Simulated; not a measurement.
Wanted: the native input for a run.

```yaml
Task: single point
Functional: PBE
Potentials_or_basis: all-electron LAPW, scalar-relativistic
Cutoff: 273 eV (chosen from the basis error)
Basis_error_allowed: 0.001 eV/atom
k_mesh: 10 × 10 × 8
Occupations: fermi-dirac, width 0.05 eV
Spin: collinear spin, ferromagnetic start
Starting_moments: "[0.6, 4.0] μB"
```

The system is MnRh.

```xyz
2
Lattice="2.7789 0.0000 0.0000 0.0000 2.7789 0.0000 0.0000 0.0000 3.5600" Properties=species:S:1:pos:R:3 pbc="T T T"
Rh    1.3895    1.3895    1.7800
Mn    0.0000    0.0000    0.0000
```

The input as run:

input.yaml

```yaml
crystal:
  lattice:
    - [2.7789296501, 0.0, 0.0]
    - [0.0, 2.7789296501, 0.0]
    - [0.0, 0.0, 3.56]
  atoms:
    - { symbol: Rh, position: [0.5, 0.5, 0.5], spin: 0.6 }
    - { symbol: Mn, position: [0.0, 0.0, 0.0], spin: 4.0 }
kpoints:
  mp_grid: { grid: [10, 10, 8] }
scf:
  occupations: { method: fermi_dirac, width: 0.05 }
hamiltonian:
  xc: pbe
  pseudopotentials: { kind: all_electron, lapw: { basis_error: 0.001 } }
magnetization:
  spin_polarized: true
output:
  forces: true
  stress: true
  eigenvalues: true
  populations: true
```

Potentials or basis: all-electron LAPW, scalar-relativistic.

The run is started by

```sh
$ dft run input.yaml --threads 2 --pin off --max-ram 6144MiB --backend cpu --events-out ev --progress --plain --runs-dir out
```

Results of the run:

The pressure is 0.0 GPa. The band gap on the k mesh is none (metal or under the smearing width), the net moment is 3.33 μB per cell and the absolute moment is 3.50 μB per cell. The site moments are Rh +0.05; Mn +3.26 μB.

It took 27 s on 2 threads of Intel(R) Xeon(R) Platinum 8488C (Sapphire Rapids), on a shared host, peak memory 0.78 GiB.
